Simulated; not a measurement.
Runs of the program on InRh. Symmetry: Pm-3m, No. 221, cubic system. Conventional cell: a = 3.196 Å, b = 3.196 Å, c = 3.196 Å, α = 90.00°, β = 90.00°, γ = 90.00°. Around In (site symmetry m-3m) lie 8 Rh at 2.77 Å. Rh (site symmetry m-3m) has 8 In at 2.77 Å as nearest neighbours.

| task | level | cutoff (eV) | pressure (GPa) | V0 of scaled cells (Å³/atom) | B0 (GPa) |
| --- | --- | --- | --- | --- | --- |
| equation of state | PBEsol | - | - | (b) | 174 |
| equation of state | LDA | - | - | 15.79 | 190 |
| band structure | LDA | 263 | -5.8 | - | - |
| band structure | PBEsol | 263 | (a) | - | - |
| band structure | PBE | 263 | 6.3 | - | - |

Alike in all rows: potentials or basis all-electron LAPW, scalar-relativistic; no spin polarisation; cell as given; k mesh 8 × 8 × 8; smearing fermi-dirac 0.05 eV; basis error allowed 0.001 eV/atom.

Task: Fill in the values left out.

Result: (a) -1.1; (b) 16.21.

Run times: 5 timed runs behind this (inputs of 2 atoms) took 14 to 93 s of wall time each (median 22 s), on one thread of Intel Xeon at 2.7 GHz. The hosts were shared, so the times are rough. The program was a development build.
